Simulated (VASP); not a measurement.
The system is LiHPd.

```
Pd Li H
1.0
     2.77947    0.00000    0.00000
     0.00000    2.77947    0.00000
     0.00000    0.00000    3.90432
Pd Li H
1 1 1
Cartesian
  0.0000 0.0000 0.0000
  1.3897 1.3897 1.9522
  1.3897 1.3897 0.0000
```

The cell comes from a database or a generator and needn't be the stable form of this composition.

| Property | Result |
| --- | --- |
| Program | VASP 6.6.1 |
| Task | single point |
| Functional | PBE |
| Potentials or basis | VASP PAW PBE potentials, release 64 (Pd, Li_sv, H) |
| Cutoff | 520 eV |
| k mesh | 10 × 10 × 7 |
| Occupations | fermi-dirac, width 0.05 eV |
| Spin | no spin polarisation |

On this cell: largest force under 0.003 eV/Å; band gap on the k mesh none (metal or under the smearing width).

The same run follows on a disturbed copy (atoms moved at random, drawn with an rms of 0.05 Å):

```
Pd Li H
1.0
     2.77947    0.00000    0.00000
     0.00000    2.77947    0.00000
     0.00000    0.00000    3.90432
Pd Li H
1 1 1
Direct
  0.98914 0.01365 0.99681
  0.50689 0.50730 0.49714
  0.51449 0.51445 0.99723
```

**Question.** What changes?

**Answer.** The energy (extrapolated to zero smearing) moves by +1.4 meV/atom; largest force 0.132 eV/Å; band gap on the k mesh none (metal or under the smearing width).

Forces on the atoms (eV/Å):
```
Pd   0.130 -0.021  0.005
Li  -0.065  0.022 -0.002
H   -0.065 -0.002 -0.003
```

Cost: of two timed runs behind this (PBE single point; inputs of 3 atoms), the shorter needed 22 s of wall time and the longer 84 s, on one MPI rank of AMD EPYC 9R45 (Zen 5). Launch command: `mpirun -np 1 vasp_std > vasp.out`. The hosts were shared, so the times are rough.
